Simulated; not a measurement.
The system is FeI2.

```
I Fe
1.0
     4.04000    0.00000    0.00000
    -2.02000    3.49874    0.00000
     0.00000    0.00000    6.75000
I Fe
2 1
Direct
  0.66667 0.33333 0.75000
  0.33333 0.66667 0.25000
  0.00000 0.00000 0.00000
```

Program: an electronic-structure code. Alike in all runs: task band structure; potentials or basis all-electron LAPW, scalar-relativistic; spin collinear, ferromagnetic start; cell as given; k mesh 8 × 8 × 4; cutoff (eV) 203; smearing fermi-dirac 0.05 eV; basis error allowed 0.002 eV/atom.

Order these runs on this cell by their pressure, lowest first.
A. level LDA
B. level r2SCAN
C. level PBEsol

A (-5.3 GPa), C (-3.7 GPa), B (-0.6 GPa).

Caveats: this functional lacks dispersion, which binds the layers, so the pressure and a relaxed spacing across them are unreliable (some runs).

Not every run made on this cell is shown here.

Time and hardware: 3 timed runs behind this (inputs of 3 atoms) took 18 s to 4.8 min of wall time each, on 4 threads of Intel Xeon Platinum 8259CL (Skylake/Cascade Lake). The hosts were shared, so the times are rough. The program was a development build.
